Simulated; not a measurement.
# NaCoO2 (R-3m): notebook

Runs on NaCoO2. Level: LDA. Tasks: single point, equation of state.

Everything below comes from runs of the program. Logs are shortened: lines on timing, memory, paths and dates and some standing lists are left out, and cuts for length are marked.

**1. The crystal as given**

The structure is trigonal, space group R-3m (No. 166). Conventional cell: a = 2.881 Å, b = 2.881 Å, c = 15.440 Å, α = 90.00°, β = 90.00°, γ = 120.00°. Co (site symmetry -3m) has 6 O at 1.93 Å as nearest neighbours. Around Na (site symmetry -3m) lie 6 O at 2.30 Å. Around O (site symmetry 3m) lie 3 Co at 1.93 Å.

The cell is a database's computed one.

**2. Single point, LDA, collinear spin, ferromagnetic start, 8.70 Å³/atom (volume scaled by 0.94)**

File input.yaml:

```yaml
crystal:
  lattice:
    - [1.4112746038, 0.8147997723, 5.0415918835]
    - [-1.4112746038, 0.8147997723, 5.0415918835]
    - [0.0, -1.6295995448, 5.0415918835]
  atoms:
    - { symbol: Co, position: [0.5, 0.5, 0.5], spin: 2.0 }
    - { symbol: Na, position: [0.0, 0.0, 0.0] }
    - { symbol: O, position: [0.76940706, 0.76940706, 0.76940706] }
    - { symbol: O, position: [0.23059294, 0.23059294, 0.23059294] }
hamiltonian:
  xc: lda
  pseudopotentials: { kind: paw }
magnetization:
  spin_polarized: true
kpoints:
  mp_grid: { grid: [11, 11, 11] }
scf:
  occupations: { method: fermi_dirac, width: 0.05 }
output:
  forces: true
  stress: true
  eigenvalues: true
  write_density: true
  write_potential: true
  elf: true
  volumetric_format: npy
```

Potentials or basis: built-in PAW.

On the command line:

```console
> dft run input.yaml --threads 2 --pin off --max-ram 5632MiB --backend cpu --events-out ev --progress --plain --runs-dir out
```

What it wrote:

```text
Warning: RAYON_NUM_THREADS=2 ignored (pool sized by the plan → 2); use --threads N
basis.fft_grid_basis auto: the FFT boxes are laid along the combinations [[1, -1, 0], [0, 1, 0], [0, -1, 1]] of the cell's own vectors, 2.823, 5.298 and 2.823 Å long. The dense box has 20×36×20 points. Along the cell's own vectors, as sized, it would have 36×36×36, 3.24 times as many. Of the 12 symmetry operations that the crystal satisfies within crystal.symmetry.tolerance (time reversal apart; of a slab, those that keep its plane) the dense box along the cell's own vectors carries 12, and the one as laid loses 8 of those. basis.fft_grid_basis: typed keeps the cell's own vectors: state it where this run's energies or levels are differenced outside the engine with another run's, or held beside a run that keeps those vectors. Those combinations have planes normal to reciprocal vector 3, as the cell's own vectors have. Each planar average written beside output.write_density, output.write_potential has a row for each plane of the box: 20. The volumetric files lie along those combinations, not along the cell's own vectors: a cube or XSF file states them, and fields.json those of NumPy files.
Engine: dft, x86_64-unknown-linux-gnu
Pseudopotentials: kind: paw
Pseudopotential: Co, paw, valence charge 17, recommended cutoff 420 eV (normal), Co.paw
Pseudopotential: Na, paw, valence charge 9, recommended cutoff 420 eV (normal), Na.paw
Pseudopotential: O, paw, valence charge 6, recommended cutoff 420 eV (normal), O.paw
Functional definition: SPW92
  exchange = slater_x
  correlation = pw_c
Crystal: 4 atoms, lattice volume = 34.784 Å³
Basis set: ecut = 420 eV, 689 PW (Γ), FFT grids on a1−a2, a2, −a2+a3
Bands: 24, of which v1, the nominal top of the filled ones, is band 19 counted from 1 (18 counted from 0)
Symmetry: 12 space group operations
Space group: R-3m (ITA 166), of the structure as read, at distance tolerance 3.3e-5 Å
Magnetic group: BNS 166.97 (UNI 1327), of the structure as read, at distance tolerance 3.3e-5 Å
k-points: 146 of 1331
Non-local potential: Co, projectors of the file, l = 0: 3, l = 1: 2, l = 2: 3, l = 3: 1
Non-local potential: Na, projectors of the file, l = 0: 3, l = 1: 2, l = 2: 1
Non-local potential: O, projectors of the file, l = 0: 2, l = 1: 2, l = 2: 1
PAW form: soft (Blöchl's): semilocal exchange-correlation on the pseudo side does not see the compensation charge
PAW frozen core: Co, regenerated for the run's functional, and the local potential with it (the file was generated under x = pbe(κ = 0.804, μ = 0.2195149727645171), c = pbe(β = 0.06672455060314922))
PAW frozen core: Na, regenerated for the run's functional, and the local potential with it (the file was generated under x = pbe(κ = 0.804, μ = 0.2195149727645171), c = pbe(β = 0.06672455060314922))
PAW frozen core: O, regenerated for the run's functional, and the local potential with it (the file was generated under x = pbe(κ = 0.804, μ = 0.2195149727645171), c = pbe(β = 0.06672455060314922))
PAW one-centre angular grid: Co, 590 points (default); XC on 64 Gauss nodes
PAW one-centre angular grid: Na, 110 points (default); XC on 64 Gauss nodes
PAW one-centre angular grid: O, 110 points (default); XC on 64 Gauss nodes
Initial density: superposition of atomic densities (chi_scale 0.1, normalization cell, long waves kept (reshape's long-wave potential 0.10 eV rms))
Starting moments: Σ|m| = 2 μB on 1 of 4 sites
Initial wavefunctions: pseudopotential atomic-orbital guess
Functional: x = slater, c = lda
SCF iter   1: F=—  HF=-7639.946813 eV  |F-HF|=—  |Δ(HF+E_count)|=         —  Δρ=1.93e-1 (↑1.30e-1 ↓1.93e-1)  dr2=3.50e0  dr2_m=7.11e0  M=0.000 μB ∫|m|=0.142 μB  β_m=0.30  ethr=3.10e-3  ⟨swp⟩=5.5  Hψ=27097  notcnv=0
Mixer restart at iter 1: flushing history
preconditioner: auto → none  [insulator: Δε(μ)=0.646 eV  Ē_g=16.586 eV  σ=0.050 eV  W_gap=1.00  n_scr=16 (ndim 8)  ℏωp=33.3 eV  f_vac=0.000  D(μ)=0.00/eV (n_scr^D=0)  ε∞_Penn≈5.0]
SCF iter   2: F=—  HF=-7640.232284 eV  |F-HF|=—  |Δ(HF+E_count)|=   2.85e-1  Δρ=1.21e-1 (↑1.21e-1 ↓1.04e-1)  dr2=5.60e-1  dr2_m=3.61e0  M=0.000 μB ∫|m|=0.110 μB  β_m=0.51  ethr=3.10e-3  ⟨swp⟩=3.0  Hψ=15801  notcnv=0  defer=29
[... 7 lines left out ...]
SCF iter  10: F=—  HF=-7640.512280 eV  |F-HF|=—  |Δ(HF+E_count)|=   1.64e-8  Δρ=3.00e-6 (↑3.00e-6 ↓2.23e-6)  dr2=3.65e-9  dr2_m=1.50e-9  M=-0.000 μB ∫|m|=0.000 μB  β_m=0.84  ethr=3.81e-10  ⟨swp⟩=2.0  Hψ=8738  notcnv=0  defer=12
SCF iter  11: F=—  HF=-7640.512280 eV  |F-HF|=—  |Δ(HF+E_count)|=   3.03e-9  Δρ=1.51e-6 (↑1.51e-6 ↓1.45e-6)  dr2=1.69e-9  dr2_m=6.34e-11  M=-0.000 μB ∫|m|=0.000 μB  β_m=0.80  ethr=9.61e-12  ⟨swp⟩=2.2  Hψ=12139  notcnv=0  defer=12
SCF iter  12: F=-7640.512280 eV  HF=-7640.512280 eV  |F-HF|=4.78e-10  |Δ(HF+E_count)|=  2.67e-10  Δρ=7.45e-7 (↑7.45e-7 ↓6.25e-7)  dr2=5.29e-10  dr2_m=4.42e-12  M=0.000 μB ∫|m|=0.000 μB  ethr=4.45e-12  ⟨swp⟩=4.4  Hψ=34393  notcnv=0
SCF 1 converged in 12 iterations: F = -7640.512280 eV  dr2 = 5.29e-10
WARN: the starting moments were not kept: the SCF closed with an absolute magnetisation of 1.5e-6 μB, where they sum to 2 μB in size (1 site). That is at most 0.1 of that sum. Measured as dr2_m measures the in/out step, that magnetisation stands 8.8e-13 eV from none, at or under the dr2_threshold of 1.0e-7 eV: it is no larger than a step whose dr2_m would equal this threshold. The system may hold no moment; this SCF shows only that its start led to no more than that. To try another start: raise the starting moments (crystal.atoms[].spin, magnetization.per_species, magnetization.initial_magnetization, or on a non-collinear deck that types none of these the spinor_matrix: blocks that start its atoms; where the total moment is fixed, keep their sum and leave initial_magnetization as it is; typed ones take the place of any that the run laid by itself, positive ones on a crystal's lanthanoids without a Hubbard term where scf.initial_density.shell_occupations: [] is typed) or, if the notice of its spin-set hold's release reads "site moments contracting" or "site moments show no strong build", lengthen the hold (scf.mixing.spin_hold: { on: { confirm: 4 } }). Each may lead to a state that holds a moment. A second SCF, from the converged charge density, with the starting moments and any scf.initial_density.shell_occupations laid on it anew, would have followed, and was not run: the deck does not ask for one (magnetization.retry_lost_moments is false, the default). To let it run, set magnetization.retry_lost_moments: true and run the deck again, where that key's refused combinations let it; where memory then withholds it, that run's warning says so.
SCF converged after 12 iterations
Magnetization: 0.0000 μB (19.0000 up, 19.0000 down)
Absolute magnetization: 0.0000 μB (∫|ρ↑−ρ↓|, with the PAW one-centre terms)
Spin contamination: 0.0000 ħ² per cell (⟨S²⟩ above its minimum at these occupations)
Per-site moments (μB) at R_I (Å): [(2.905202333369078e-7, 0.781623099671445), (1.8713822459408185e-8, 0.9288377850943563), (-3.6783960003192983e-7, 0.781623099671445), (-3.6783960012219045e-7, 0.781623099671445)]
Free energy (F): -7640.512280 eV
Harris-Foulkes:  -7640.512280 eV  (|F-HF|=4.78e-10)
Internal energy: -7640.512272 eV  (E = F + TS)
E sigma→0 (E₀):  -7640.512276 eV
Entropy (-TS):   -0.000008 eV (-0.002 meV/atom)
Fermi energy:    12.390968 eV
--- Per-component energies (eV) ---
  E_band       = -467.376588
  E_kinetic    = 926.009702
  E_local      = -5270.042056  (includes V_loc(G=0)·N_el)
  E_nonlocal   = 676.851309
  E_hartree    = 2119.772451
  E_xc         = -342.495971
  E_vxc        = -443.012910  (∫ρ·V_xc dr)
  E_paw        = -1988.425424  (= ΣΔE_a)
  E_vpaw       = -596.733397  (= ΣTr[D̂ρ^β])
  E_aug_tail   = 0.004695  (compensation charges beyond the density's cutoff)
  E_ewald      = -3762.939962
  E_core_change = 0.752984  (= ΣΔE_core)
  E_smearing   = -0.000008  (= −TS)
  E_closure    = 0.000000  (closes the sum)
  Σ components = -7640.512280   (vs F -7640.512280, Δ=0.00e0)
--- Forces (eV/Å), atoms counted from 1 ---
  atom   1  Co    -0.00000000     0.00000000    -0.00000000
  atom   2  Na     0.00000000     0.00000000    -0.00000000
  atom   3  O     -0.00000000    -0.00000000     0.13564246
  atom   4  O      0.00000000     0.00000000    -0.13564246
  max |Σ_I F_I| component: 2.78e-17 eV/Å
--- Stress (GPa, compression-positive) ---
        5.198986       0.000000       0.000000
        0.000000       5.198986       0.000000
        0.000000       0.000000       0.786702
  P = ⅓ Tr σ = 3.7282 GPa (37.282 kbar)
--- Band table (eV; the first three rows and the last of 292) ---
  k-point 0 ↑: bands = ["-82.5310", "-46.2404", "-46.2404", "-46.1427", "-38.7955", "-11.4862", "-11.1561", "-11.1561", "-8.5030", "-6.2120", "4.5013", "6.0278", "6.0278", "9.1420", "9.4356", "9.4356", "10.5601", "10.5601", "11.6497", "13.9238", "13.9238", "15.9916", "20.0442", "22.2306"]
  k-point 1 ↑: bands = ["-82.5304", "-46.2468", "-46.2419", "-46.1417", "-38.7913", "-11.4699", "-11.2002", "-11.1632", "-8.3804", "-6.2273", "4.6490", "5.8906", "6.0817", "8.7798", "9.1208", "9.2410", "10.7445", "10.8369", "11.6855", "13.6840", "13.8635", "16.3524", "20.4175", "22.4004"]
  k-point 2 ↑: bands = ["-82.5287", "-46.2642", "-46.2460", "-46.1389", "-38.7798", "-11.4256", "-11.3113", "-11.1821", "-8.0477", "-6.2654", "5.0383", "5.6187", "6.2237", "7.5538", "8.6027", "9.3259", "10.8747", "11.2187", "11.7537", "13.2155", "13.7459", "17.2418", "21.1447", "22.8801"]
  k-point 145 ↓: bands = ["-82.5304", "-46.2468", "-46.2419", "-46.1418", "-38.7911", "-11.5389", "-11.1975", "-11.1633", "-8.0239", "-6.5897", "5.4680", "5.7576", "6.1069", "8.0928", "8.7596", "9.0664", "10.7177", "10.8286", "11.8648", "13.6675", "13.9135", "17.8513", "19.6721", "21.6012"]
```

Run time: 17 s. Hardware: 2 threads of Intel Xeon at 2.70GHz, shared host; peak memory 0.5 GiB.

Results:

| Quantity | Value |
| --- | --- |
| Free energy | -7640.5123 eV |
| Pressure | 3.7 GPa |
| Largest force | 0.136 eV/Å |
| Band gap on the k mesh | 0.89 eV, indirect (least direct gap 0.98 eV) |
| Net moment | 0.00 μB per cell |
| Absolute moment | 0.00 μB per cell |

Caveat: the starting moments collapsed, and a magnetic state may lie lower; odd divisions of the mesh miss points on the zone boundary, where band edges often lie, so the gap on the mesh can be too wide; the pressure holds a Pulay correction of +1.1 GPa for the finite cutoff; the PAW data sets come from PBE, with cores solved anew for the run's functional, which leaves a small shift of forces and pressure; the starting moments weren't kept.

**3. Single point, LDA, collinear spin, ferromagnetic start, 8.88 Å³/atom (volume scaled by 0.96)**

Changes to input.yaml since step 2:

```diff
@@ -2,5 +2,5 @@
   lattice:
-    - [1.4112746038, 0.8147997723, 5.0415918835]
-    - [-1.4112746038, 0.8147997723, 5.0415918835]
-    - [0.0, -1.6295995448, 5.0415918835]
+    - [1.4212134848, 0.820537988, 5.0770972214]
+    - [-1.4212134848, 0.820537988, 5.0770972214]
+    - [0.0, -1.641075976, 5.0770972214]
   atoms:
```

Potentials or basis: built-in PAW.

On the command line:

```console
> dft run input.yaml --threads 2 --pin off --max-ram 5632MiB --backend cpu --events-out ev --progress --plain --runs-dir out
```

Run time: 14 s. Hardware: 2 threads of Intel Xeon at 2.70GHz, shared host; peak memory 0.5 GiB.

The run converged. Its results:

* Free energy: -7640.5188 eV
* Pressure: -0.9 GPa
* Largest force: 0.329 eV/Å
* Band gap on the k mesh: 0.85 eV, indirect (least direct gap 0.93 eV)
* Net moment: 0.00 μB per cell
* Absolute moment: 0.00 μB per cell

Caveat: the starting moments collapsed, and a magnetic state may lie lower; odd divisions of the mesh miss points on the zone boundary, where band edges often lie, so the gap on the mesh can be too wide; the pressure holds a Pulay correction of +1.1 GPa for the finite cutoff; the PAW data sets come from PBE, with cores solved anew for the run's functional, which leaves a small shift of forces and pressure; the starting moments weren't kept.

**4. Single point, LDA, collinear spin, ferromagnetic start, 9.07 Å³/atom (volume scaled by 0.98)**

Changes to input.yaml since step 3:

```diff
@@ -2,5 +2,5 @@
   lattice:
-    - [1.4212134848, 0.820537988, 5.0770972214]
-    - [-1.4212134848, 0.820537988, 5.0770972214]
-    - [0.0, -1.641075976, 5.0770972214]
+    - [1.4310152668, 0.8261970495, 5.1121127915]
+    - [-1.4310152668, 0.8261970495, 5.1121127915]
+    - [0.0, -1.652394099, 5.1121127915]
   atoms:
@@ -23,5 +23 @@
   eigenvalues: true
-  write_density: true
-  write_potential: true
-  elf: true
-  volumetric_format: npy
```

On the command line:

```console
> dft run input.yaml --threads 2 --pin off --max-ram 5632MiB --backend cpu --events-out ev --progress --plain --runs-dir out
```

Run time: 9.1 s. Hardware: 2 threads of Intel Xeon at 2.70GHz, shared host; peak memory 0.5 GiB.

The run converged. Its results:

```yaml
Free_energy: -7640.5053 eV
Pressure: -4.9 GPa
Largest_force: 0.506 eV/Å
Band_gap_on_the_k_mesh: 0.81 eV, indirect (least direct gap 0.89 eV)
Net_moment: 0.00 μB per cell
Absolute_moment: 0.00 μB per cell
```

Caveat: the starting moments collapsed, and a magnetic state may lie lower; odd divisions of the mesh miss points on the zone boundary, where band edges often lie, so the gap on the mesh can be too wide; the pressure holds a Pulay correction of +1.0 GPa for the finite cutoff; the PAW data sets come from PBE, with cores solved anew for the run's functional, which leaves a small shift of forces and pressure; the starting moments weren't kept.

**5. Single point, LDA, collinear spin, ferromagnetic start, 9.25 Å³/atom**

Changes to input.yaml since step 4:

```diff
@@ -2,5 +2,5 @@
   lattice:
-    - [1.4310152668, 0.8261970495, 5.1121127915]
-    - [-1.4310152668, 0.8261970495, 5.1121127915]
-    - [0.0, -1.652394099, 5.1121127915]
+    - [1.4406845822, 0.8317796313, 5.146655142]
+    - [-1.4406845822, 0.8317796313, 5.146655142]
+    - [0.0, -1.6635592627, 5.146655142]
   atoms:
@@ -23 +23,5 @@
   eigenvalues: true
+  write_density: true
+  write_potential: true
+  elf: true
+  volumetric_format: npy
```

On the command line:

```console
> dft run input.yaml --threads 2 --pin off --max-ram 5632MiB --backend cpu --events-out ev --progress --plain --runs-dir out
```

It took 14 s on 2 threads of Intel Xeon at 2.70GHz, shared host; peak memory 0.51 GiB.

The run converged. Its results:

```yaml
Free_energy: -7640.4739 eV
Pressure: -8.6 GPa
Largest_force: 0.667 eV/Å
Band_gap_on_the_k_mesh: 0.77 eV, indirect (least direct gap 0.84 eV)
Net_moment: 0.00 μB per cell
Absolute_moment: 0.00 μB per cell
```

Caveat: the starting moments collapsed, and a magnetic state may lie lower; odd divisions of the mesh miss points on the zone boundary, where band edges often lie, so the gap on the mesh can be too wide; the pressure holds a Pulay correction of +1.0 GPa for the finite cutoff; the PAW data sets come from PBE, with cores solved anew for the run's functional, which leaves a small shift of forces and pressure; the starting moments weren't kept.

**6. Single point, LDA, collinear spin, ferromagnetic start, 9.44 Å³/atom (volume scaled by 1.02)**

Changes to input.yaml since step 5:

```diff
@@ -2,5 +2,5 @@
   lattice:
-    - [1.4406845822, 0.8317796313, 5.146655142]
-    - [-1.4406845822, 0.8317796313, 5.146655142]
-    - [0.0, -1.6635592627, 5.146655142]
+    - [1.4502258178, 0.8372882662, 5.1807399442]
+    - [-1.4502258178, 0.8372882662, 5.1807399442]
+    - [0.0, -1.6745765325, 5.1807399442]
   atoms:
@@ -23,5 +23 @@
   eigenvalues: true
-  write_density: true
-  write_potential: true
-  elf: true
-  volumetric_format: npy
```

Potentials or basis: built-in PAW.

On the command line:

```console
> dft run input.yaml --threads 2 --pin off --max-ram 5632MiB --backend cpu --events-out ev --progress --plain --runs-dir out
```

Wall time 14 s (2 threads of Intel Xeon at 2.70GHz, shared host); peak memory 0.5 GiB.

The run converged. Its results:

```
Free energy            : -7640.4268 eV
Pressure               : -11.8 GPa
Largest force          : 0.815 eV/Å
Band gap on the k mesh : 0.73 eV, indirect (least direct gap 0.80 eV)
Net moment             : 0.00 μB per cell
Absolute moment        : 0.00 μB per cell
```

Caveat: the starting moments collapsed, and a magnetic state may lie lower; odd divisions of the mesh miss points on the zone boundary, where band edges often lie, so the gap on the mesh can be too wide; the pressure holds a Pulay correction of +1.0 GPa for the finite cutoff; the PAW data sets come from PBE, with cores solved anew for the run's functional, which leaves a small shift of forces and pressure; the starting moments weren't kept.

**7. Single point, LDA, collinear spin, ferromagnetic start, 9.62 Å³/atom (volume scaled by 1.04)**

Changes to input.yaml since step 6:

```diff
@@ -2,5 +2,5 @@
   lattice:
-    - [1.4502258178, 0.8372882662, 5.1807399442]
-    - [-1.4502258178, 0.8372882662, 5.1807399442]
-    - [0.0, -1.6745765325, 5.1807399442]
+    - [1.4596431324, 0.8427253554, 5.2143820553]
+    - [-1.4596431324, 0.8427253554, 5.2143820553]
+    - [0.0, -1.6854507108, 5.2143820553]
   atoms:
```

On the command line:

```console
> dft run input.yaml --threads 2 --pin off --max-ram 5632MiB --backend cpu --events-out ev --progress --plain --runs-dir out
```

Wall time 14 s (2 threads of Intel Xeon at 2.70GHz, shared host); peak memory 0.5 GiB.

It converged, with:

```yaml
Free_energy: -7640.3656 eV
Pressure: -14.6 GPa
Largest_force: 0.949 eV/Å
Band_gap_on_the_k_mesh: 0.69 eV, indirect (least direct gap 0.77 eV)
Net_moment: 0.00 μB per cell
Absolute_moment: 0.00 μB per cell
```

Caveat: the starting moments collapsed, and a magnetic state may lie lower; odd divisions of the mesh miss points on the zone boundary, where band edges often lie, so the gap on the mesh can be too wide; the pressure holds a Pulay correction of +0.9 GPa for the finite cutoff; the PAW data sets come from PBE, with cores solved anew for the run's functional, which leaves a small shift of forces and pressure; the starting moments weren't kept.

**8. Single point, LDA, collinear spin, ferromagnetic start, 9.81 Å³/atom (volume scaled by 1.06)**

Changes to input.yaml since step 7:

```diff
@@ -2,5 +2,5 @@
   lattice:
-    - [1.4596431324, 0.8427253554, 5.2143820553]
-    - [-1.4596431324, 0.8427253554, 5.2143820553]
-    - [0.0, -1.6854507108, 5.2143820553]
+    - [1.4689404731, 0.8480931775, 5.2475955754]
+    - [-1.4689404731, 0.8480931775, 5.2475955754]
+    - [0.0, -1.6961863551, 5.2475955754]
   atoms:
```

On the command line:

```console
> dft run input.yaml --threads 2 --pin off --max-ram 5632MiB --backend cpu --events-out ev --progress --plain --runs-dir out
```

Run time: 11 s. Hardware: 2 threads of Intel Xeon at 2.70GHz, shared host; peak memory 0.51 GiB.

Results (log left out):

| Item | Value |
| --- | --- |
| Free energy | -7640.2920 eV |
| Pressure | -17.2 GPa |
| Largest force | 1.072 eV/Å |
| Band gap on the k mesh | 0.66 eV, indirect (least direct gap 0.73 eV) |
| Net moment | 0.00 μB per cell |
| Absolute moment | 0.00 μB per cell |

Caveat: the starting moments collapsed, and a magnetic state may lie lower; odd divisions of the mesh miss points on the zone boundary, where band edges often lie, so the gap on the mesh can be too wide; the pressure holds a Pulay correction of +0.9 GPa for the finite cutoff; the PAW data sets come from PBE, with cores solved anew for the run's functional, which leaves a small shift of forces and pressure; forces of over 1 eV/Å show positions far from the minimum, so gaps and moduli don't describe the material at rest; the starting moments weren't kept.

**9. Equation of state, LDA, collinear spin, ferromagnetic start**

Potentials or basis: built-in PAW.

This step only gathers the single runs of the series.

Results:

```yaml
Equilibrium_volume: 8.85 Å³/atom
Bulk_modulus_at_fixed_shape_and_positions: 212 GPa
Pressure_derivative_of_the_bulk_modulus: 4.6
```

Energy against volume, from the lowest point:
```csv
volume (Å³/atom),energy (meV/atom)
8.696,1.62
8.881,0.00
9.066,3.37
9.251,11.21
9.436,22.98
9.621,38.28
9.806,56.70
```

Caveat: the cell was scaled at fixed shape and fractional positions, which overstates the stiffness of a crystal with free parameters, most of all of layers and chains.
